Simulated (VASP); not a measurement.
# AgI (F-43m) in VASP: elastic constants with PBEsol

Aim: the elastic constants of AgI with PBEsol.

All numbers are computed with VASP 6.6.1; they aren't measurements. Logs are shortened: lines on timing, memory, paths and dates and some standing lists are left out, and cuts for length are marked.

### 1 The cell of the first run

The structure is cubic, space group F-43m (No. 216). The conventional cell has a = 6.602 Å, b = 6.602 Å, c = 6.602 Å, α = 90.00°, β = 90.00°, γ = 90.00°. Ag (site symmetry -43m) has 4 I at 2.86 Å within 3.8 Å. I (site symmetry -43m) has 4 Ag at 2.86 Å within 3.8 Å.

### 2 Elastic constants, PBEsol

The input, INCAR:

```
SYSTEM = AgI
ALGO = Normal ; EDIFF = 1E-8
ENCUT = 600 ; GGA = PS
IBRION = 6 ; ISIF = 3
ISMEAR = 0 ; LASPH = .True.
LCHARG = .True. ; LREAL = .False.
LWAVE = .False. ; NBANDS = 16
NELM = 80 ; NFREE = 2
NSW = 1 ; POTIM = 0.015
PREC = Accurate ; SIGMA = 0.02
```

The input, KPOINTS:

```
k-points
0
Gamma
  6 6 6
  0 0 0
```

The input, POSCAR:

```
AgI
1.0
    0.0000000000      3.3012300000      3.3012300000
    3.3012300000      0.0000000000      3.3012300000
    3.3012300000      3.3012300000      0.0000000000
Ag I
1 1
Direct
    0.0000000000      0.0000000000      0.0000000000
    0.2500000000      0.2500000000      0.2500000000
```

Potentials or basis: VASP PAW PBE potentials, release 64 (Ag, I).

On the command line:

```bash
$ cat potpaw_PBE.64/Ag/POTCAR potpaw_PBE.64/I/POTCAR > POTCAR
$ mpirun -np 1 vasp_std > vasp.out
```

OUTCAR:

```text
SYSTEM = AgI
   EDIFF = 1E-8
   ENCUT = 600
   GGA = PS
   IBRION = 6
   ISIF = 3
   ISMEAR = 0
   LASPH = .True.
   LREAL = .False.
   NELM = 80
   NFREE = 2
   NSW = 1
   POTIM = 0.015
   PREC = Accurate

 ion  position               nearest neighbor table
   1  0.000  0.000  0.000-   2 2.86   2 2.86   2 2.86   2 2.86
   2  0.250  0.250  0.250-   1 2.86   1 2.86   1 2.86   1 2.86

  LATTYP: Found a face centered cubic cell.
 ALAT       =     6.6024600000

  Lattice vectors:

 A1 = (   0.0000000000,   3.3012300000,   3.3012300000)
 A2 = (   3.3012300000,   0.0000000000,   3.3012300000)
 A3 = (   3.3012300000,   3.3012300000,   0.0000000000)

Analysis of symmetry for initial positions (statically):
=====================================================================
 Subroutine PRICEL returns:
 Original cell was already a primitive cell.

 Routine SETGRP: Setting up the symmetry group for a
 face centered cubic supercell.

 Subroutine GETGRP returns: Found 24 space group operations
 (whereof 24 operations were pure point group operations)
 out of a pool of 48 trial point group operations.

The static configuration has the point symmetry T_d .

Analysis of symmetry for dynamics (positions and initial velocities):
=====================================================================
 Subroutine PRICEL returns:
 Original cell was already a primitive cell.

 Routine SETGRP: Setting up the symmetry group for a
 face centered cubic supercell.

 Subroutine GETGRP returns: Found 24 space group operations
 (whereof 24 operations were pure point group operations)
 out of a pool of 48 trial point group operations.

The dynamic configuration has the point symmetry T_d .

 Subroutine INISYM returns: Found 24 space group operations
 (whereof 24 operations are pure point group operations),
 and found     1 'primitive' translations

----------------------------------------------------------------------------------------

                                     Primitive cell

  volume of cell :      71.9544

  direct lattice vectors                    reciprocal lattice vectors
     0.000000000  3.301230000  3.301230000    -0.151458699  0.151458699  0.151458699
     3.301230000  0.000000000  3.301230000     0.151458699 -0.151458699  0.151458699
     3.301230000  3.301230000  0.000000000     0.151458699  0.151458699 -0.151458699

  length of vectors
     4.668644239  4.668644239  4.668644239     0.262334161  0.262334161  0.262334161

  position of ions in fractional coordinates (direct lattice)
     0.000000000  0.000000000  0.000000000
     0.250000000  0.250000000  0.250000000

  ion indices of the primitive-cell ions
   primitive index   ion index
                 1           1
                 2           2

----------------------------------------------------------------------------------------

 KPOINTS: k-points

Automatic generation of k-mesh.
 Grid dimensions read from file:
 generate k-points for:    6    6    6

 Generating k-lattice:
[... 87 lines left out ...]
  energy-cutoff  :      600.00
  volume of cell :       71.95
 maximum number of plane-waves:      2424
 NGX is ok and might be reduce to    40
   NGX = 19   NGY = 19   NGZ = 19

--------------------------------------- Ionic step        1  -------------------------------------------

 number of electron      18.0000000 magnetization

 Free energy of the ion-electron system (eV)
  ---------------------------------------------------
  ext. energy  EPLUGINS =         0.00000000
  ---------------------------------------------------
  free energy    TOTEN  =        -5.42084324 eV

  energy without entropy =       -5.42084324  energy(sigma->0) =       -5.42084324

------------------------ aborting loop because EDIFF is reached ----------------------------------------

  FORCE on cell =-STRESS in cart. coord.  units (eV):
  Direction    XX          YY          ZZ          XY          YZ          ZX
  --------------------------------------------------------------------------------------
  -------------------------------------------------------------------------------------
  Total       -0.9065019     -0.9065019     -0.9065019      0.0000000      0.0000000     -0.0000000
  in kB      -20.1846838    -20.1846838    -20.1846838      0.0000000      0.0000000     -0.0000000
  external PRESSURE =     -20.1846838 kB  Pullay stress =       0.0000000 kB
[... 89 lines left out ...]
  FREE ENERGIE OF THE ION-ELECTRON SYSTEM (eV)
  ---------------------------------------------------
  free  energy   TOTEN  =        -5.4329335261 eV

  energy  without entropy=       -5.4329335261  energy(sigma->0) =       -5.43293353

[... ionic steps 4 to 14 ...]

--------------------------------------- Ionic step       15  -------------------------------------------

 number of electron      18.0000001 magnetization

------------------------ aborting loop because EDIFF is reached ----------------------------------------
[... 67 lines left out ...]
--------------------------------------- Ionic step       17  -------------------------------------------

 number of electron      18.0000000 magnetization

 Free energy of the ion-electron system (eV)
  ---------------------------------------------------
  ext. energy  EPLUGINS =         0.00000000
  ---------------------------------------------------
  free energy    TOTEN  =        -5.42066272 eV

  energy without entropy =       -5.42066272  energy(sigma->0) =       -5.42066272

 E-fermi :   2.6330     XC(G=0):  -8.4043

 val. band max:        2.4778685704   @ k =   0.0000   0.0000   0.0000
 cond. band min:       3.6806858474   @ k =   0.0000   0.0000   0.0000
 fundamental gap:      1.2028172770
 Fermi energy:         2.6330255804

 k-point     1 :       0.0000    0.0000    0.0000
  band No.  band energies     occupation
      1     -10.1107      2.00000
      2      -1.4961      2.00000
      3      -1.4794      2.00000
      4      -1.4624      2.00000
      5      -0.4072      2.00000
      6      -0.4070      2.00000
[... 433 lines left out ...]
      3      -1.2717      2.00000
      4      -1.2289      2.00000
      5      -0.3910      2.00000
      6      -0.3753      2.00000
[... 8 lines left out ...]
     15      13.1049      0.00000
     16      13.2578      0.00000

 [... further k-points ...]
[... 5 lines left out ...]
  --------------------------------------------------------------------------------------
  -------------------------------------------------------------------------------------
  Total       -0.9056165     -0.9048701     -0.9048701      0.0000000      0.0357714      0.0000000
  in kB      -20.1649692    -20.1483497    -20.1483497      0.0000000      0.7965064      0.0000000
  external PRESSURE =     -20.1538895 kB  Pullay stress =       0.0000000 kB
[... 17 lines left out ...]
  FREE ENERGIE OF THE ION-ELECTRON SYSTEM (eV)
  ---------------------------------------------------
  free  energy   TOTEN  =        -5.4206627245 eV

  energy  without entropy=       -5.4206627245  energy(sigma->0) =       -5.42066272

 INTERNAL STRAIN TENSORS FROM STRAINED CELLS
 ============================================

 INTERNAL STRAIN TENSOR FOR ION    1 for displacements in x,y,z  (eV/Angst):
          X           Y           Z          XY          YZ          ZX
  --------------------------------------------------------------------------------
  x    -0.00000     0.00000     0.00000     0.00000     2.39316    -0.00000
  y     0.00000    -0.00000     0.00000     0.00000    -0.00000     2.39314
  z     0.00000     0.00000    -0.00000     2.39328    -0.00000     0.00000

 INTERNAL STRAIN TENSORS FROM DISPLACED ATOMS
 ============================================

 INTERNAL STRAIN TENSOR FOR ION    1 for displacements in x,y,z  (eV/Angst):
          X           Y           Z          XY          YZ          ZX
  --------------------------------------------------------------------------------
  x     0.00000     0.00000     0.00000     0.00000     2.39006     0.00000
  y     0.00000    -0.00000     0.00000     0.00000     0.00000     2.39006
  z     0.00000     0.00000     0.00000     2.39006     0.00000     0.00000

 INTERNAL STRAIN TENSOR FOR ION    2 for displacements in x,y,z  (eV/Angst):
          X           Y           Z          XY          YZ          ZX
  --------------------------------------------------------------------------------
  x     0.00000     0.00000     0.00000     0.00000    -2.38236     0.00000
  y     0.00000     0.00000     0.00000     0.00000     0.00000    -2.38236
  z     0.00000     0.00000     0.00000    -2.38236     0.00000     0.00000

 Eigenvectors and eigenvalues of the dynamical matrix
 ----------------------------------------------------

   1 f  =    2.590224 THz    16.274858 2PiTHz   86.400577 cm-1    10.712301 meV
             X         Y         Z           dx          dy          dz
      0.000000  0.000000  0.000000     0.000000    0.735346    0.000000
      1.650615  1.650615  1.650615     0.000000   -0.677691    0.000000
[... 21 lines left out ...]
   6 f/i=    0.000501 THz     0.003150 2PiTHz    0.016723 cm-1     0.002073 meV
             X         Y         Z           dx          dy          dz
      0.000000  0.000000  0.000000     0.000000    0.000000   -0.677691
      1.650615  1.650615  1.650615     0.000000    0.000000   -0.735346

--------------------------------------------------------------------------------------------------------

 ELASTIC MODULI CONTR FROM IONIC RELAXATION (kBar)
 Direction    XX          YY          ZZ          XY          YZ          ZX
 --------------------------------------------------------------------------------
 XX          -0.0000      0.0000      0.0000      0.0000     -0.0000      0.0000
 YY           0.0000     -0.0000     -0.0000     -0.0000      0.0000      0.0000
 ZZ           0.0000     -0.0000     -0.0000     -0.0000      0.0000      0.0000
 XY           0.0000     -0.0000     -0.0000    -79.2118      0.0000      0.0000
 YZ          -0.0000      0.0000      0.0000      0.0000    -79.2118      0.0000
 ZX           0.0000      0.0000      0.0000      0.0000      0.0000    -79.2118
 --------------------------------------------------------------------------------

 TOTAL ELASTIC MODULI (kBar)
 Direction    XX          YY          ZZ          XY          YZ          ZX
 --------------------------------------------------------------------------------
 XX         313.8727    219.4737    219.4737      0.0000     -0.0000      0.0000
 YY         219.4737    313.8727    219.4737     -0.0000      0.0000      0.0000
 ZZ         219.4737    219.4737    313.8727     -0.0000     -0.0000      0.0000
 XY           0.0000     -0.0000     -0.0000    117.4238      0.0000      0.0000
 YZ          -0.0000      0.0000     -0.0000      0.0000    117.4238     -0.0000
 ZX           0.0000      0.0000      0.0000      0.0000     -0.0000    117.4238
 --------------------------------------------------------------------------------
```

Run time: 12 min. Hardware: 1 thread of Intel Xeon 6975P-C (Granite Rapids), shared host; peak memory 0.33 GiB.

Results:

* Elastic constants C11, C12, C44: 29, 20, 12 GPa
* Voigt bulk modulus: 23 GPa
* Highest phonon frequency at Γ, LO-TO splitting left out: 86 cm⁻¹

Phonon frequencies in cm⁻¹ (negative: imaginary):
```csv
q point,frequencies
"(0.000, 0.000, 0.000)",0 0 0 86 86 86
```

Elastic tensor in Voigt notation (GPa, in the Cartesian axes of the cell as first typed):
```
29 20 20  0  0  0
20 29 20  0  0  0
20 20 29  0  0  0
 0  0  0 12  0  0
 0  0  0  0 12  0
 0  0  0  0  0 12
```

Clamped-ion elastic tensor (GPa):
```
29 20 20  0  0  0
20 29 20  0  0  0
20 20 29  0  0  0
 0  0  0 20  0  0
 0  0  0  0 20  0
 0  0  0  0  0 20
```

On the elastic constants: the cell is under a tension of 2.0 GPa (a pressure of −2.0 GPa), the mean of the first three numbers on OUTCAR's first "in kB" line. By convention, VASP's IBRION = 6 tables give the curvature of the energy in logarithmic strain, while the moduli and stability follow from the slopes of stress against strain. In a stressed cell the two differ by the pressure in the nine constants of the upper-left block (C11, C12, …, C33). So 2.0 GPa was taken from those nine, and the others, such as C44, are unchanged. That makes C11 29 GPa in place of 31, and the Voigt bulk modulus 23 GPa in place of 25. The table in the OUTCAR excerpt is as VASP printed it.

Caveat: the cell is under stress, which shifts elastic constants; the PAW data sets were made with another functional, which shifts forces and pressure a little; spin-orbit coupling is left out, which moves the levels of the heavy elements.
